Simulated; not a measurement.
**Notes on NaAlSi**

```xyz
6
Lattice="4.1322 0.0000 0.0000 0.0000 4.1322 0.0000 0.0000 0.0000 7.3741" Properties=species:S:1:pos:R:3 pbc="T T T"
Al    3.0992    1.0331    0.0000
Al    1.0331    3.0992    0.0000
Si    1.0331    1.0331    1.6444
Si    3.0992    3.0992    5.7296
Na    1.0331    1.0331    4.5867
Na    3.0992    3.0992    2.7874
```

Method: r2SCAN, no spin polarisation; PAW, plane waves to 500 eV, 6×6×4 Γ-centred mesh, methfessel-paxton occupations (width 0.0111 eV), atoms fixed.

**Charges.** Bader charges in e: Na +0.81, Al +1.58, Si -2.40. In the mean Al gives up most and Si takes most.
**Stress.** The pressure is -2.4 GPa (compression positive), so with the atoms held at these fractions the cell would first shrink; the forces are large, so a full relaxation may end otherwise. The principal stresses -3.8, -1.7, -1.7 GPa differ, so its shape would change too.
**Forces.** The largest is on Si3 (and as large on other atoms): 1.22 eV/Å, components (0.00, 0.00, -1.22). It makes 51° with the line to a nearest neighbour, Al1 at 2.64 Å.
**Formation energy.** -0.11 eV an atom against the elements' usual phases (free molecules for gases, crystals otherwise, with no correction for O₂ or N₂), so it is bound against them; other compounds may still compete. Relaxing would lower it.
**Electronic structure.** It is a metal, with about 0.46 states/eV a cell as the mean within 0.25 eV of the Fermi level, mostly Si p (78 %).

Origin: a database entry at a rescaled volume.

Run time: the run behind this (6 atoms in its input) took 56 s of wall time on one thread (processor not recorded). The program was a development build.
